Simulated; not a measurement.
Crystal: YCu.

```
Y Cu
1.0
     3.45812    0.00000    0.00000
     0.00000    3.45812    0.00000
     0.00000    0.00000    3.45812
Y Cu
1 1
Direct
  0.00000 0.00000 0.00000
  0.50000 0.50000 0.50000
```

The cell comes from a database or a generator and needn't be the stable form of this composition.

```yaml
Program: an electronic-structure code
Task: relaxation of cell and atoms
Functional: PBEsol
Dispersion: D4
Potentials_or_basis: all-electron LAPW, scalar-relativistic
Basis_error_allowed: 0.001 eV/atom
k_mesh: 8 × 8 × 8
Occupations: fermi-dirac, width 0.05 eV
Spin: no spin polarisation
```

At the start: volume 20.68 Å³/atom.

Q: Where does the relaxation end?

A: Over 5 steps the energy falls by 12.5 meV/atom and the volume is 19.65 Å³/atom (-5.0 %); space group Pm-3m (No. 221, to 0.05 Å).

Step by step:
```
step  energy change (eV)  largest force (eV/Å)  volume (Å³)
   1              0.0000                0.0000        41.35
   2             -0.0147                0.0000        38.06
   3             -0.0250                0.0000        39.39
   4             -0.0251                0.0000        39.30
   5             -0.0251                0.0000        39.30
```

Final structure:
```yaml
crystal:
  lattice:
    - [3.39979, 0.00000, 0.00000]
    - [0.00000, 3.39979, 0.00000]
    - [0.00000, 0.00000, 3.39979]
  atoms:
    - { symbol: Y, position: [0.00000, 0.00000, 0.00000] }
    - { symbol: Cu, position: [0.50000, 0.50000, 0.50000] }
```

The PBEsol+D4 cell relaxation behind this (2 atoms in its input) took 62 s of wall time on one thread of AMD EPYC (Zen 3), with a peak memory of 0.34 GiB. Command: `dft run input.yaml --threads 1 --pin off --max-ram 3072MiB --backend cpu --events-out ev --progress --plain --runs-dir out`. The host was shared, so the time is rough. The program was a development build.
